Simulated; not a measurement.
# GaAgS2 (Cc): notebook, part 2 of 2

The steps go on from the part before.

### 3 Electric field gradients, PBE+D4+U

input.yaml

```yaml
crystal:
  lattice:
    - [4.0664465683, -4.0671056232, 0.0]
    - [4.0664465683, 4.0671056232, 0.0]
    - [-4.0592258432, 0.0, 5.1972312823]
  atoms:
    - { symbol: Ag, position_ang: [1.97335415, 3.066945255, 2.63000011] }
    - { symbol: Ag, position_ang: [4.002967072, -3.066945255, 0.031384469] }
    - { symbol: Ga, position_ang: [1.962643352, -1.014570408, 2.631184871] }
    - { symbol: Ga, position_ang: [3.992256274, 1.014570408, 0.032569229] }
    - { symbol: S, position_ang: [5.872566303, 1.181878728, 1.324541366] }
    - { symbol: S, position_ang: [0.09159387, -0.866876802, 3.938661751] }
    - { symbol: S, position_ang: [3.842953382, -1.181878728, 3.923157007] }
    - { symbol: S, position_ang: [2.121206791, 0.866876802, 1.34004611] }
hamiltonian:
  xc: pbe
  pseudopotentials: { kind: paw }
  dispersion: d4
  hubbard:
    sites: [{ species: Ag, l: d, u_eff: 8.0 }]
    projectors: all-electron-ortho-atomic
kpoints:
  mp_grid: { grid: [5, 5, 5] }
scf:
  occupations: { method: fermi_dirac, width: 0.025 }
output:
  forces: true
  stress: true
  eigenvalues: true
  efg: {}
```

Potentials or basis: built-in PAW.

Run with:

```
> dft run input.yaml --threads 4 --pin off --max-ram 10240MiB --backend cpu --events-out ev --progress --plain --runs-dir out
```

Log:

```text
Warning: RAYON_NUM_THREADS=4 ignored (pool sized by the plan → 4); use --threads N
Ag: projections on atomic orbitals take those of the free atom [Ar 3d10] 4s2 4p6 4d10 5s1, of charge +0.00 (hamiltonian.pseudopotentials.projection_atoms); the dataset's partial waves leave at most 1.2e-5 of an orbital's norm unspanned inside its sphere
Ga: projections on atomic orbitals take those of the free atom [Ar] 3d10 4s2 4p1, of charge +0.00 (hamiltonian.pseudopotentials.projection_atoms); the dataset's partial waves leave at most 1.1e-6 of an orbital's norm unspanned inside its sphere
S: projections on atomic orbitals take those of the free atom [Ne] 3s2 3p4, of charge +0.00 (hamiltonian.pseudopotentials.projection_atoms); the dataset's partial waves leave at most 1.6e-7 of an orbital's norm unspanned inside its sphere
[... 96 lines left out ...]
--- Band table (eV; the first three rows and the last of 39) ---
  k-point 0: bands = ["-82.5949", "-82.5949", "-46.1536", "-46.1520", "-46.1189", "-46.1187", "-46.1181", "-46.1178", "-7.7950", "-7.7889", "-7.7889", "-7.5974", "-7.5795", "-7.5795", "-7.5133", "-7.5048", "-7.4974", "-7.4839", "-6.5687", "-4.9507", "-4.9503", "-4.9142", "-0.4238", "0.3444", "0.4713", "0.4721", "0.4734", "0.7472", "0.7877", "0.8998", "0.9196", "0.9234", "0.9338", "2.0971", "3.1889", "3.1897", "3.8061", "4.0681", "4.4584", "4.9863", "4.9878", "6.4482", "6.4499", "6.7143", "8.3493", "10.0568", "10.7136", "11.9194", "12.2049", "12.2066", "12.8483", "12.8963", "12.9161"]
  k-point 1: bands = ["-82.5949", "-82.5949", "-46.1534", "-46.1521", "-46.1190", "-46.1188", "-46.1180", "-46.1178", "-7.7906", "-7.7906", "-7.7826", "-7.6285", "-7.5764", "-7.5764", "-7.5151", "-7.5023", "-7.4998", "-7.4835", "-6.4273", "-5.1099", "-4.9568", "-4.9566", "-0.3641", "0.3515", "0.4846", "0.4850", "0.5689", "0.6266", "0.7922", "0.8590", "0.8597", "0.9386", "0.9637", "2.0304", "3.3326", "3.3333", "3.8380", "4.0028", "4.8269", "5.1635", "5.1654", "6.0026", "6.1974", "6.1993", "9.2339", "10.3329", "10.7956", "11.2203", "11.4712", "11.4746", "12.3225", "13.1884", "13.3107"]
  k-point 2: bands = ["-82.5949", "-82.5949", "-46.1530", "-46.1525", "-46.1190", "-46.1189", "-46.1178", "-46.1178", "-7.7932", "-7.7932", "-7.7465", "-7.6907", "-7.5713", "-7.5713", "-7.5146", "-7.5098", "-7.4919", "-7.4858", "-6.0566", "-5.5648", "-4.9669", "-4.9668", "-0.1605", "0.1594", "0.4823", "0.5480", "0.5483", "0.6219", "0.7141", "0.7143", "0.8038", "0.8939", "1.4012", "1.8134", "3.6612", "3.6615", "3.8495", "4.1282", "5.1687", "5.2873", "5.2903", "5.3384", "5.9106", "5.9119", "10.1956", "10.4977", "10.6022", "10.6024", "10.9296", "11.0616", "11.9761", "12.6469", "14.1600"]
  k-point 38: bands = ["-82.5949", "-82.5949", "-46.1529", "-46.1527", "-46.1186", "-46.1185", "-46.1182", "-46.1181", "-7.7964", "-7.7957", "-7.7219", "-7.7024", "-7.5893", "-7.5866", "-7.5040", "-7.5027", "-7.4938", "-7.4919", "-5.8243", "-5.6891", "-5.0194", "-4.9967", "0.1392", "0.1588", "0.4350", "0.4391", "0.5867", "0.5916", "0.7642", "0.7871", "0.8312", "0.8715", "1.1884", "1.5768", "2.9794", "2.9999", "4.1673", "4.3262", "5.0162", "5.2652", "5.7819", "5.8891", "6.0947", "6.2482", "9.6139", "9.8781", "11.2679", "11.3354", "12.1901", "12.3848", "13.1774", "13.2114", "13.4909"]
Occupation matrices written to <dir>
```

Wall time 21 s (4 threads of AMD EPYC 7R43 (Zen 3), shared host); peak memory 0.82 GiB.

Results:

| Quantity | Value |
| --- | --- |
| Free energy | -26361.8393 eV |
| Pressure | 0.5 GPa |
| Largest force | 0.148 eV/Å |
| Band gap on the k mesh | 1.64 eV, direct |

Forces in eV/Å, atoms in the order of the input:
```
Ag  -0.006 -0.004  0.004
Ag  -0.006  0.004  0.004
Ga   0.002  0.003  0.002
Ga   0.002 -0.003  0.002
S   -0.098  0.100 -0.002
S    0.102  0.107 -0.004
S   -0.098 -0.100 -0.002
S    0.102 -0.107 -0.004
```

Levels at points of the mesh, in eV from the valence-band top:
| k point | band 40 | band 41 | band 42 | band 43 | band 44 | band 45 | band 46 | band 47 | band 48 | band 49 |
| --- | --- | --- | --- | --- | --- | --- | --- | --- | --- | --- |
| (0.00, 0.00, 0.00) | -1.73 | -1.73 | -0.27 | -0.26 | 0.00 | 1.64 | 3.34 | 4.00 | 5.21 | 5.49 |

Eigenvalues of the final occupation matrices:
| site | spin | trace | eigenvalues |
| --- | --- | --- | --- |
| site 1 | 1 | 4.97 | 0.99 0.99 0.99 1.00 1.00 |
| site 2 | 1 | 4.97 | 0.99 0.99 0.99 1.00 1.00 |

Caveat: odd divisions of the mesh miss points on the zone boundary, where band edges often lie, so the gap on the mesh can be too wide.

### 4 Electrostatic potential, r2SCAN+U, non-collinear spin, antiferromagnetic start, spin-orbit coupling

input.yaml

```yaml
crystal:
  lattice:
    - [4.0664465683, -4.0671056232, 0.0]
    - [4.0664465683, 4.0671056232, 0.0]
    - [-4.0592258432, 0.0, 5.1972312823]
  atoms:
    - { symbol: Ag, spin: 0.5, spin_axis: [0.0, 0.0, 0.5], position_ang: [1.97335415, 3.066945255, 2.63000011] }
    - { symbol: Ag, spin: 0.5, spin_axis: [0.0, 0.0, -0.5], position_ang: [4.002967072, -3.066945255, 0.031384469] }
    - { symbol: Ga, position_ang: [1.962643352, -1.014570408, 2.631184871] }
    - { symbol: Ga, position_ang: [3.992256274, 1.014570408, 0.032569229] }
    - { symbol: S, position_ang: [5.872566303, 1.181878728, 1.324541366] }
    - { symbol: S, position_ang: [0.09159387, -0.866876802, 3.938661751] }
    - { symbol: S, position_ang: [3.842953382, -1.181878728, 3.923157007] }
    - { symbol: S, position_ang: [2.121206791, 0.866876802, 1.34004611] }
hamiltonian:
  xc: r2scan
  pseudopotentials: { kind: paw_fr }
  hubbard: { sites: [{ species: Ag, l: d, u_eff: 5.0 }], double_counting: amf }
magnetization:
  noncollinear: true
  spin_orbit: true
kpoints:
  mp_grid: { grid: [4, 4, 4] }
scf:
  occupations: { method: fermi_dirac, width: 0.1 }
  eigensolver: { kind: davidson }
output:
  forces: true
  stress: true
  eigenvalues: true
  write_density: true
  write_potential: true
  elf: true
  volumetric_format: npy
```

Run with:

```
> dft run input.yaml --threads 4 --pin off --max-ram 10240MiB --backend cpu --events-out ev --progress --plain --runs-dir out
```

It took 8.6 min on 4 threads of AMD EPYC 7R43 (Zen 3), shared host; peak memory 3.5 GiB.

These settings aren't checked as converged (typed here: kpoints.mp_grid.grid = 4 × 4 × 4; hamiltonian.hubbard = {"sites": [{"species": "Ag", "l": "d", "u_eff": 5.0}], "double_counting": "amf"}; scf.eigensolver.kind = davidson): the numbers below hold their error.

What came out:

| Quantity | Value |
| --- | --- |
| Free energy | -26395.2643 eV |
| Pressure | 0.0 GPa |
| Largest force | 0.031 eV/Å |
| Band gap on the k mesh | 1.55 eV, direct |

Caveat: moments are unreliable in this version under spin-orbit coupling with a hybrid or U, so they aren't listed; the magnetic or orbital state may not be the lowest; the PAW data sets come from PBE, with cores solved anew for the run's functional, which leaves a small shift of forces and pressure; the starting moments weren't kept.

### 5 For comparison

An earlier run on the cell as given: functional PBE; potentials or basis built-in PAW; cutoff 420 eV (not typed: the program's choice for these potentials); k mesh 5 × 5 × 5; occupations fermi-dirac, width 0.05 eV; no spin polarisation.

* Pressure: 2.1 GPa
* Largest force: 0.207 eV/Å
* Band gap on the k mesh: 1.08 eV, direct
